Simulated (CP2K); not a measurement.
# LiBr under changes of volume

One of the cells (20.812 Å³/atom); the others are scaled copies at fixed shape and fractional positions:

```
CELL_PARAMETERS angstrom
3.89001 0.00000 0.00000
1.94500 3.36884 0.00000
1.94500 1.12295 3.17618
ATOMIC_POSITIONS crystal
Br 0.50000 0.50000 0.50000
Li 0.00000 0.00000 0.00000
```

- Program: CP2K 2026.2
- Functional: PBEsol
- Potentials or basis: POTENTIAL_UZH Br GTH-PBE-q7, Li GTH-PBE-q3; TZVP-MOLOPT-PBE-GTH basis
- Density cutoff: 6123 eV
- k mesh: 8 × 8 × 8
- Occupations: fermi-dirac, width 0.05 eV
- Spin: no spin polarisation

```csv
volume (Å³/atom),energy over the lowest point (meV/atom),pressure (GPa),gap on the mesh (eV)
19.563,1.37,0.9,4.92
19.979,0.00,0.2,4.82
20.395,0.21,-0.4,4.73
20.812,1.83,-0.9,4.65
21.228,?,?,?
21.644,8.70,-1.7,4.49
22.060,13.71,-2.1,4.42
```

Task: What does the run at 21.228 Å³/atom give?

Result: Energy over the lowest point 4.70 meV/atom; pressure -1.3 GPa; gap on the mesh 4.57 eV.

Worked out: A Birch-Murnaghan fit of order 3 (a polynomial in V^(-2/3)) to the other rows has its minimum at 20.13 Å³/atom with B0 = V·E''(V) = 28 GPa and B' = 4.4. It gives 4.70 meV/atom at 21.228 Å³/atom, against the run's 4.70, and -dE/dV = -1.3 GPa, against -1.3. A straight line through the other rows of the gap, of slope -4.14 eV per unit of ln V (its deformation potential), gives 4.57 eV, against the run's 4.57.

Energies are extrapolated to zero smearing.

Caveats: the potentials were made for another functional, which shifts forces and pressure; the basis of atomic orbitals isn't converged, which shifts pressures, moduli and gaps.

Spin-orbit coupling on Br is left out.

Timing: 7 timed runs behind this (PBEsol single point; inputs of 2 atoms) needed 12 to 15 s of wall time each (median 13 s), on one thread of Arm Neoverse V2. Launch command: `OMP_NUM_THREADS=1 cp2k.psmp -i libr_eos.inp -o libr_eos.out`. The hosts were shared, so the times are rough.
